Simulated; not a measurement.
**Sr3SnO under changes of volume**

One of the cells (26.844 Å³/atom); the others are scaled copies at fixed shape and fractional positions:

```
Sn Sr O
1.0
     5.12000    0.00000    0.00000
     0.00000    5.12000    0.00000
     0.00000    0.00000    5.12000
Sn Sr O
1 3 1
Direct
  0.00000 0.00000 0.00000
  0.50000 0.50000 0.00000
  0.50000 0.00000 0.50000
  0.00000 0.50000 0.50000
  0.50000 0.50000 0.50000
```

```yaml
Program: an electronic-structure code
Functional: revPBE
Dispersion: D4
Potentials_or_basis: built-in PAW
Cutoff: "420 eV (not typed: the program's choice for these potentials)"
k_mesh: 5 × 5 × 5
Occupations: fermi-dirac, width 0.05 eV
Spin: no spin polarisation
```

```tsv
volume (Å³/atom)	energy over the lowest point (meV/atom)	pressure (GPa)
25.233	29.02	4.5
25.770	?	?
26.307	7.34	2.1
26.844	2.06	1.1
27.380	0.00	0.2
27.917	0.88	-0.7
28.454	4.34	-1.4
```

Question: What does the run at 25.770 Å³/atom give?

Answer: Energy over the lowest point 16.22 meV/atom; pressure 3.2 GPa.

Worked out: A Birch-Murnaghan fit of order 3 (a polynomial in V^(-2/3)) to the other rows has its minimum at 27.48 Å³/atom with B0 = V·E''(V) = 44 GPa and B' = 4.3. It gives 16.19 meV/atom at 25.770 Å³/atom, against the run's 16.22, and -dE/dV = 3.2 GPa, against 3.2.

Energies are extrapolated to zero smearing.

Caveats: pairwise dispersion overbinds metals, which lowers pressure and volume; the PAW data sets come from PBE, with cores solved anew for the run's functional, which leaves a small shift of forces and pressure.

Timing: 7 timed runs behind this (revPBE+D4 single point; inputs of 5 atoms) took 1.6 to 2.3 s of wall time each (median 1.8 s), on 2 threads of Arm Neoverse V1. Launch command: `dft run input.yaml --threads 2 --pin off --max-ram 5120MiB --backend cpu --events-out ev --progress --plain --runs-dir out`. The hosts were shared with other jobs. The program was a development build.
